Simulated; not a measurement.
# LiO (Pm-3m): notebook

Runs on LiO. Level: HSE06 form with a typed share of exact exchange. Tasks: single point.

All numbers are computed with an electronic-structure code; they aren't measurements. Logs are shortened: lines on timing, memory, paths and dates and some standing lists are left out, and cuts for length are marked.

### Step 1. The structure

It takes space group Pm-3m (No. 221, cubic). Conventional cell: a = 2.538 Å, b = 2.538 Å, c = 2.538 Å, α = 90.00°, β = 90.00°, γ = 90.00°. O (site symmetry m-3m) has 8 Li at 2.20 Å as nearest neighbours. Li (site symmetry m-3m) is surrounded by 8 O at 2.20 Å.

The cell comes from a database or a generator and needn't be the stable form of this composition.

### Step 2. Single point, HSE06 form with a typed share of exact exchange

input reads:

```
crystal:
  lattice:
    - [2.538121, 0.0, 0.0]
    - [0.0, 2.538121, 0.0]
    - [0.0, 0.0, 2.538121]
  atoms:
    - { symbol: O, position: [0.0, 0.0, 0.0] }
    - { symbol: Li, position: [0.5, 0.5, 0.5] }
hamiltonian:
  xc: { exchange: pbe, correlation: pbe, exx: { coeff: 0.05, omega: 0.2 } }
  pseudopotentials: { kind: paw }
kpoints:
  mp_grid: { grid: [5, 5, 5] }
scf:
  occupations: { method: fermi_dirac, width: 0.05 }
output:
  forces: true
  stress: true
  eigenvalues: true
  write_density: true
  write_potential: true
  elf: true
  volumetric_format: npy
```

Potentials or basis: built-in PAW.

Output:

```text
Warning: output.stress: scf.convergence.dr2_threshold = 1e-7 eV (the SCF's general default) is looser than the 2e-10 eV advised for a printed stress (1e-10 eV for each atom of the cell: 2). What an SCF threshold leaves in a stress goes as its square root, and in the free energy as the threshold itself, and one threshold admits the most on a small cell: of the crystals measured, under no hybrid functional and no lock of the moments, on runs that ended without the residual-converged pass, on stresses that held no estimate of that error, the worst erred by over 100 MPa in a component at 1e-7 eV an atom and by under 5 at 1e-10. Set scf.convergence.dr2_threshold to 2e-10 eV or tighter. The threshold is an SCF's pass mark: one that does not reach it within its budget of iterations ends unconverged, or closes short of it on a stop that the run arms, and scf.convergence.dr2_threshold's page says what that costs each kind of run
Warning: output.stress: scf.exx.energy_threshold = 1e-6 eV is looser than the 2e-8 eV advised for a stress under a hybrid functional (1e-8 eV for each atom of the cell: 2). Every SCF of the exchange loop can meet its threshold on dr2 while the loop round them stops early: no threshold on dr2 bounds what that leaves in the stress. Set scf.exx.energy_threshold to 2e-8 eV or tighter. The threshold is the loop's pass mark: a loop that does not reach it within its budget of cycles ends unconverged, and scf.exx.energy_threshold's page has the law
GPUs: using 1 of 1 available (devices: 1).
Engine: dft, x86_64-unknown-linux-gnu
Pseudopotentials: kind: paw
Pseudopotential: O, paw, valence charge 6, recommended cutoff 420 eV (normal), O.paw
Pseudopotential: Li, paw, valence charge 3, recommended cutoff 420 eV (normal), Li.paw
Functional definition: unnamed
  parameter a_1 = 0.05
  parameter omega_1 = 0.2/angstrom
  exchange = pbe_x + (-a_1)*pbe_x_sr(omega_1) + a_1*exact_x_sr(omega_1)
  correlation = pbe_c
device memory: the entry about to start is reckoned to put 0.5 GiB on a device that reports 61.9 GiB free (of which the cap on the GPU budget leaves the run 18.0 GiB)
GPU FFT provider: cuFFT
GPU libraries: cuBLAS 13.8.2, cuFFT 12.4.0, cuSOLVER 12.3.4
Crystal: 2 atoms, lattice volume = 16.351 Å³
Basis set: ecut = 420 eV, 305 PW (Γ), exchange–correlation on 36×36×36 points (8 copies of the dense FFT grid, shifted against one another)
Bands: 9, of which v1, the nominal top of the filled ones, is band 5 counted from 1 (4 counted from 0)
Symmetry: 48 space group operations
Space group: Pm-3m (ITA 221), of the structure as read, at distance tolerance 2.5e-5 Å
k-points: 10 of 125
Non-local potential: O, projectors of the file, l = 0: 2, l = 1: 2, l = 2: 1
Non-local potential: Li, projectors of the file, l = 0: 3, l = 1: 2, l = 2: 1
PAW form: soft (Blöchl's): semilocal exchange-correlation on the pseudo side does not see the compensation charge
PAW frozen core: O, regenerated for the run's functional, and the local potential with it (the file was generated under x = pbe(κ = 0.804, μ = 0.2195149727645171), c = pbe(β = 0.06672455060314922))
PAW one-centre angular grid: O, 110 points (default); XC on 96 Gauss nodes
PAW one-centre angular grid: Li, 110 points (default); XC on 96 Gauss nodes
Initial density: superposition of atomic densities (neutral atoms: chi_scale 0, normalization atom), corrected by the library's trained network
Initial wavefunctions: pseudopotential atomic-orbital guess
GPU buffer pool allocated for 5832 grid points (all kernels)
GPU transforms: local potential and band sums: pruned to the plane-wave sphere, on 18×18×18
Functional: x = pbe(κ = 0.804, μ = 0.2195149727645171), c = pbe(β = 0.06672455060314922), warm-up for x = pbe(κ = 0.804, μ = 0.2195149727645171) + 0.05 (exact − pbe) at short range (hse, ω = 0.2 Å⁻¹), c = pbe(β = 0.06672455060314922)
SCF iter   1: F=—  HF=-771.659578 eV  |F-HF|=—  |Δ(HF+E_count)|=         —  Δρ=2.19e-3  dr2=6.48e-4  ethr=1.77e-3  ⟨swp⟩=7.0  Hψ=404  notcnv=0
preconditioner: auto → none  [insulator: Δε(μ)=0.173 eV  Ē_g=19.581 eV  σ=0.050 eV  W_gap=0.64  n_scr=0 (ndim 8)  ℏωp=24.3 eV  f_vac=0.000  D(μ)=1.07/eV (n_scr^D=6)]
iter 2 solved again at ethr=6.55e-7 eV; its pass at ethr=7.20e-6 eV (dr2=5.90e-5 eV) is discarded
[... 31 lines left out ...]
Frozen-core exchange: fock
SCF iter   1: F=—  HF=-771.454650 eV  |F-HF|=—  |Δ(HF+E_count)|=         —  Δρ=1.67e-5  dr2=2.46e-8  ethr=1.51e-9  ⟨swp⟩=5.5  Hψ=288  notcnv=0
preconditioner: auto → none  [insulator: Δε(μ)=0.189 eV  Ē_g=20.071 eV  σ=0.050 eV  W_gap=0.67  n_scr=0 (ndim 8)  ℏωp=24.3 eV  f_vac=0.000  D(μ)=0.98/eV (n_scr^D=6)]
SCF iter   2: F=-771.454650 eV  HF=-771.454650 eV  |F-HF|=1.67e-10  |Δ(HF+E_count)|=   8.46e-9  Δρ=1.66e-6  dr2=9.99e-11  ethr=2.73e-10  ⟨swp⟩=2.9  Hψ=163  notcnv=0
SCF 3 converged in 2 iterations: F = -771.454650 eV  dr2 = 9.99e-11
  Residual-converged pass: ⟨swp⟩=2.6  Hψ=143  notcnv=0  max |occ|·‖R‖ = 2.1e-6 eV (tolerance 2.4e-6 eV)  dr2=1.03e-10  dr2_onsite=2.14e-10  max |Δocc| = 7.0e-12
hybrid outer 2: dexx = +6.841e-11 eV, tail = 6.32e-10 eV, Δε = 7.00e-5 eV (about 1.57e-5 eV left of the loop's levels)
hybrid SCF converged: 2 outer / 7 inner (+6 warm-up), last move |dexx| = 6.84e-11 eV, tail = 6.32e-10 eV
Stability not checked: this state was not tested for a lower state beside it, because the functional holds exact exchange (a hybrid, or Hartree-Fock), whose exchange loop this test does not read (fock_operator; see scf.lower_state_search)
Free energy (F): -771.454650 eV
Frozen-core exchange: fock
Harris-Foulkes:  -771.454650 eV  (|F-HF|=1.67e-10)
Internal energy: -771.446654 eV  (E = F + TS)
E sigma→0 (E₀):  -771.450652 eV
Entropy (-TS):   -0.007996 eV (-3.998 meV/atom)
Fermi energy:    3.426405 eV
--- Per-component energies (eV) ---
  E_band       = -101.448842
  E_kinetic    = 193.643882
  E_local      = -396.514215  (includes V_loc(G=0)·N_el)
  E_nonlocal   = 15.022436
  E_hartree    = 122.183316
  E_xc         = -80.727992
  E_vxc        = -102.912895  (∫ρ·V_xc dr)
  E_exx        = -5.893291  (= α·E_x^exact, valence–valence)
  E_paw        = -175.081804  (= ΣΔE_a)
  E_vpaw       = -43.270363  (= ΣTr[D̂ρ^β])
  E_aug_tail   = 0.002293  (compensation charges beyond the density's cutoff)
  E_ewald      = -444.075927
  E_core_change = -0.005351  (= ΣΔE_core)
  E_smearing   = -0.007996  (= −TS)
  E_closure    = 0.000000  (closes the sum)
  Σ components = -771.454650   (vs F -771.454650, Δ=0.00e0)
--- Forces (eV/Å), atoms counted from 1 ---
  atom   1  O      0.00000000    -0.00000000     0.00000000
  atom   2  Li     0.00000000    -0.00000000     0.00000000
  max |Σ_I F_I| component: 1.37e-29 eV/Å
--- Stress (GPa, compression-positive) ---
       -6.610024      -0.000000       0.000000
       -0.000000      -6.610024       0.000000
        0.000000       0.000000      -6.610024
  P = ⅓ Tr σ = -6.6100 GPa (-66.100 kbar)
--- Band table (eV; the first three rows and the last of 10) ---
  k-point 0: bands = ["-40.4994", "-14.6412", "3.1677", "3.1677", "3.1677", "12.3161", "20.8319", "20.8319", "24.4538"]
  k-point 1: bands = ["-40.4810", "-14.3746", "1.5243", "3.3763", "3.3763", "12.9518", "19.2184", "21.7549", "23.9794"]
  k-point 2: bands = ["-40.4511", "-13.8874", "-0.6320", "3.7319", "3.7319", "13.2109", "18.4828", "23.0730", "23.0730"]
  k-point 9: bands = ["-40.3723", "-12.2427", "0.7917", "1.0376", "1.0376", "14.2578", "14.2578", "14.4872", "27.2368"]
```

rho_z.tsv:

```text
# z_ang	rho[e/angstrom^3]
# format = dft-planar-average/11
# lattice	2.538121000	0.000000000	0.000000000
# lattice	0.000000000	2.538121000	0.000000000
# lattice	0.000000000	0.000000000	2.538121000
# sites	2
# site	8	0.000000000	0.000000000	0.000000000
# site	3	1.269060500	1.269060500	1.269060500
0.000000	1.062367e0
0.141007	9.914158e-1
0.282013	8.030389e-1
0.423020	5.683420e-1
0.564027	3.708000e-1
0.705034	2.550074e-1
[... 10 lines left out ...]
2.256108	8.030389e-1
2.397114	9.914158e-1
```

It took 8.8 s on 1 × NVIDIA H100 80GB HBM3 with 2 threads of AMD EPYC 7R13 (Zen 3), shared host; peak memory 1.2 GiB.

What came out:

| Item | Value |
| --- | --- |
| Free energy | -771.4546 eV |
| Pressure | -6.6 GPa |
| Band gap on the k mesh | none (metal or under the smearing width) |

Levels at points of the mesh, in eV from the Fermi level:
```
           k point  band 1  band 2  band 3  band 4  band 5  band 6  band 7  band 8  band 9
(0.00, 0.00, 0.00)  -43.93  -18.07   -0.26   -0.26   -0.26    8.89   17.41   17.41   21.03
```

Caveat: the k mesh is coarse (spacing up to 0.50 Å⁻¹), so the values aren't converged, least of all with exact exchange; the pressure holds a Pulay correction of +0.7 GPa for the finite cutoff; an odd number of electrons without spin polarisation forces a metal; a magnetic or distorted state may lie lower; the PAW data sets come from PBE, with cores solved anew for the run's functional, which leaves a small shift of forces and pressure; the thresholds are loose for stress.

### Step 3. Single point, HSE06 form with a typed share of exact exchange

input, as its differences from that of step 2:

```diff
@@ -9,3 +9,3 @@
 hamiltonian:
-  xc: { exchange: pbe, correlation: pbe, exx: { coeff: 0.05, omega: 0.2 } }
+  xc: { exchange: pbe, correlation: pbe, exx: { coeff: 0.1, omega: 0.2 } }
   pseudopotentials: { kind: paw }
@@ -19,5 +19 @@
   eigenvalues: true
-  write_density: true
-  write_potential: true
-  elf: true
-  volumetric_format: npy
```

Potentials or basis: built-in PAW.

Output:

```text
Warning: output.stress: scf.convergence.dr2_threshold = 1e-7 eV (the SCF's general default) is looser than the 2e-10 eV advised for a printed stress (1e-10 eV for each atom of the cell: 2). What an SCF threshold leaves in a stress goes as its square root, and in the free energy as the threshold itself, and one threshold admits the most on a small cell: of the crystals measured, under no hybrid functional and no lock of the moments, on runs that ended without the residual-converged pass, on stresses that held no estimate of that error, the worst erred by over 100 MPa in a component at 1e-7 eV an atom and by under 5 at 1e-10. Set scf.convergence.dr2_threshold to 2e-10 eV or tighter. The threshold is an SCF's pass mark: one that does not reach it within its budget of iterations ends unconverged, or closes short of it on a stop that the run arms, and scf.convergence.dr2_threshold's page says what that costs each kind of run
Warning: output.stress: scf.exx.energy_threshold = 1e-6 eV is looser than the 2e-8 eV advised for a stress under a hybrid functional (1e-8 eV for each atom of the cell: 2). Every SCF of the exchange loop can meet its threshold on dr2 while the loop round them stops early: no threshold on dr2 bounds what that leaves in the stress. Set scf.exx.energy_threshold to 2e-8 eV or tighter. The threshold is the loop's pass mark: a loop that does not reach it within its budget of cycles ends unconverged, and scf.exx.energy_threshold's page has the law
GPUs: using 1 of 1 available (devices: 1).
Engine: dft, x86_64-unknown-linux-gnu
Pseudopotentials: kind: paw
Pseudopotential: O, paw, valence charge 6, recommended cutoff 420 eV (normal), O.paw
Pseudopotential: Li, paw, valence charge 3, recommended cutoff 420 eV (normal), Li.paw
Functional definition: unnamed
  parameter a_1 = 0.1
  parameter omega_1 = 0.2/angstrom
  exchange = pbe_x + (-a_1)*pbe_x_sr(omega_1) + a_1*exact_x_sr(omega_1)
  correlation = pbe_c
device memory: the entry about to start is reckoned to put 0.5 GiB on a device that reports 53.8 GiB free (of which the cap on the GPU budget leaves the run 18.0 GiB)
GPU FFT provider: cuFFT
GPU libraries: cuBLAS 13.8.2, cuFFT 12.4.0, cuSOLVER 12.3.4
Crystal: 2 atoms, lattice volume = 16.351 Å³
Basis set: ecut = 420 eV, 305 PW (Γ), exchange–correlation on 36×36×36 points (8 copies of the dense FFT grid, shifted against one another)
Bands: 9, of which v1, the nominal top of the filled ones, is band 5 counted from 1 (4 counted from 0)
Symmetry: 48 space group operations
Space group: Pm-3m (ITA 221), of the structure as read, at distance tolerance 2.5e-5 Å
k-points: 10 of 125
Non-local potential: O, projectors of the file, l = 0: 2, l = 1: 2, l = 2: 1
[... 64 lines left out ...]
  E_kinetic    = 193.708043
  E_local      = -396.223536  (includes V_loc(G=0)·N_el)
  E_nonlocal   = 14.761038
  E_hartree    = 122.064421
  E_xc         = -77.433467
  E_vxc        = -98.561888  (∫ρ·V_xc dr)
  E_exx        = -11.788304  (= α·E_x^exact, valence–valence)
  E_paw        = -172.247997  (= ΣΔE_a)
  E_vpaw       = -39.532588  (= ΣTr[D̂ρ^β])
  E_aug_tail   = 0.002283  (compensation charges beyond the density's cutoff)
  E_ewald      = -444.075927
  E_core_change = -0.010693  (= ΣΔE_core)
  E_smearing   = -0.007390  (= −TS)
  E_closure    = 0.000000  (closes the sum)
  Σ components = -771.251528   (vs F -771.251528, Δ=1.14e-13)
--- Forces (eV/Å), atoms counted from 1 ---
  atom   1  O      0.00000000     0.00000000     0.00000000
  atom   2  Li     0.00000000    -0.00000000    -0.00000000
  max |Σ_I F_I| component: 5.78e-30 eV/Å
--- Stress (GPa, compression-positive) ---
       -7.504917      -0.000000       0.000000
        0.000000      -7.504917       0.000000
        0.000000       0.000000      -7.504917
  P = ⅓ Tr σ = -7.5049 GPa (-75.049 kbar)
--- Band table (eV; the first three rows and the last of 10) ---
  k-point 0: bands = ["-41.2424", "-15.2298", "2.9855", "2.9855", "2.9855", "12.4261", "20.9505", "20.9505", "24.6750"]
  k-point 1: bands = ["-41.2239", "-14.9586", "1.2849", "3.2149", "3.2149", "13.0724", "19.3923", "21.8789", "24.1869"]
  k-point 2: bands = ["-41.1939", "-14.4635", "-0.9347", "3.6014", "3.6014", "13.3313", "18.6855", "23.2563", "23.2563"]
  k-point 9: bands = ["-41.1149", "-12.7932", "0.5200", "0.7671", "0.7671", "14.3789", "14.3789", "14.6167", "27.4544"]
```

It took 5.9 s on 1 × NVIDIA H100 80GB HBM3 with 2 threads of AMD EPYC 7R13 (Zen 3), shared host; peak memory 1.2 GiB.

Results:

| Quantity | Value |
| --- | --- |
| Free energy | -771.2515 eV |
| Pressure | -7.5 GPa |
| Band gap on the k mesh | none (metal or under the smearing width) |

Levels at points of the mesh, in eV from the Fermi level:
```tsv
k point	band 3	band 4	band 5	band 6	band 7	band 8
(0.00, 0.00, 0.00)	-0.28	-0.28	-0.28	9.16	17.68	17.68
```

Caveat: the k mesh is coarse (spacing up to 0.50 Å⁻¹), so the values aren't converged, least of all with exact exchange; the pressure holds a Pulay correction of +0.7 GPa for the finite cutoff; an odd number of electrons without spin polarisation forces a metal; a magnetic or distorted state may lie lower; the PAW data sets come from PBE, with cores solved anew for the run's functional, which leaves a small shift of forces and pressure; the thresholds are loose for stress.

[end of part 1 of 2]
